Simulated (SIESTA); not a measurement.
The system is SiO2.

```
Si O
1.0
     4.91497    0.00000    0.00000
    -2.45748    4.25649    0.00000
     0.00000    0.00000    5.43130
Si O
3 6
Direct
  0.46891 0.00000 0.33333
  0.00000 0.46891 0.66667
  0.53109 0.53109 0.00000
  0.85583 0.58661 0.88178
  0.73078 0.14417 0.54844
  0.41339 0.26922 0.21511
  0.14417 0.73078 0.45156
  0.58661 0.85583 0.11822
  0.26922 0.41339 0.78489
```

The cell comes from a database or a generator and needn't be the stable form of this composition.

Program: SIESTA 5.4.2. Alike in all runs: no spin polarisation; cell as given; k mesh 6 × 6 × 5; smearing fermi-dirac 0.05 eV; grid cutoff 800 Ry; energy shift 0.003 Ry.

Problem. Order these runs on this cell by their pressure, lowest first.
A. level LDA; potentials or basis PseudoDojo 0.4 standard (LDA files), DZP (energy shift 0.003 Ry)
B. level PBEsol; potentials or basis PseudoDojo 0.4 standard (PBEsol files), DZP (energy shift 0.003 Ry)
C. level PBE; potentials or basis PseudoDojo 0.4 standard (PBE files), DZP (energy shift 0.003 Ry)

Solution. A (-0.9 GPa), B (4.5 GPa), C (7.7 GPa).

Caveats: the basis of atomic orbitals isn't converged, which shifts pressures, moduli and gaps.

Not every run made on this cell is shown here.

Wall time of the runs with 9 atoms in the input: PBE single point, 1.9 min on one thread of Arm Neoverse V2; LDA band structure, 1.9 min on one thread of Arm Neoverse V1; PBEsol band structure, 2 min on one thread of Arm Neoverse V1. Launch command of the longest: `siesta SiO2.fdf > SiO2.out 2>&1`. The times give a sense of scale, and aren't a controlled comparison. The hosts were shared with other jobs.
